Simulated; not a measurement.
Computed with DFT PBE, scalar-relativistic, plane waves, PAW. All cells share a 420 eV cutoff and Γ-centred k meshes spaced at most 0.3 Å⁻¹ (0.19 for metals, 2π included).

All energies are static (0 K, no zero-point motion). The comparison covers the computed candidates alone. The k mesh leaves about 4 meV/atom of noise in metals. No run is spin-polarised.

(1) Which is lower for K3As, the BiF3 (D0_3) or the Cu3Au (L1_2) structure, and by how much?

(2) Which is lower for K3As, the Na3As or the Cu3Au (L1_2) structure, and by how much?

(3) Which is lower for K3As, the Na3As or the BiF3 (D0_3) structure, and by how much?

Answers

(1) The BiF3 (D0_3) structure, by 151 meV/atom. It takes 34.4 Å³/atom against 36.7.

(2) The Na3As structure, by 201 meV/atom. It takes 38.5 Å³/atom against 36.7.

(3) The Na3As structure, by 49 meV/atom. It takes 38.5 Å³/atom against 34.4.

Cost: 4 runs of about 3.1 core-minutes in all, on Intel Xeon Platinum 8259CL (Skylake/Cascade Lake), Arm Neoverse V2 (shared hosts).